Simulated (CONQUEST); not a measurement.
## TePd under changes of volume

One of the cells (21.171 Å³/atom); the others are scaled copies at fixed shape and fractional positions:

```
Te Pd
1.0
     4.15210    0.00000    0.00000
     0.00000    5.67190    0.00000
     0.00000    0.00000    7.19165
Te Pd
4 4
Direct
  0.00000 0.75000 0.33333
  0.50000 0.75000 0.83333
  0.00000 0.25000 0.66667
  0.50000 0.25000 0.16667
  0.00000 0.50000 0.00000
  0.50000 0.50000 0.50000
  0.00000 0.00000 0.00000
  0.50000 0.00000 0.50000
```

* Program: CONQUEST 1.3
* Functional: PBE
* Potentials or basis: PseudoDojo NC PBE, DZP, grid of 40 × 60 × 72 points
* k mesh: 7 × 5 × 4
* Occupations: fermi-dirac, width 0.05 eV
* Spin: no spin polarisation

```csv
volume (Å³/atom),energy over the lowest point (meV/atom),pressure (GPa),largest force (eV/Å)
19.900,?,?,?
20.324,79.98,13.0,0.016
20.747,49.95,9.9,0.010
21.171,27.52,7.3,0.013
21.594,12.10,4.5,0.013
22.018,3.31,2.2,0.010
22.441,0.00,0.4,0.008
```

**Question.** What does the run at 19.900 Å³/atom give?

**Answer.** Energy over the lowest point 119.12 meV/atom; pressure 16.9 GPa; largest force 0.012 eV/Å.

Worked out: A Birch-Murnaghan fit of order 3 (a polynomial in V^(-2/3)) to the other rows has its minimum at 22.48 Å³/atom, just outside them, with B0 = V·E''(V) = 104 GPa and B' = 4.1 at fixed shape and positions, which overstates the stiffness. It gives 118.72 meV/atom at 19.900 Å³/atom, against the run's 119.12, and -dE/dV = 16.4 GPa, against 16.9.

Energies are extrapolated to zero smearing.

Caveats: the basis of atomic orbitals isn't converged, which shifts pressures, moduli and gaps.

Time and hardware: 7 timed runs behind this (PBE equation of state) took 2.3 to 2.9 min of wall time each (median 2.4 min), on one thread of Intel Xeon Platinum 8259CL (Skylake/Cascade Lake). Launch command: `OMP_NUM_THREADS=1 Conquest`. The hosts were shared with other jobs, which can slow a run.
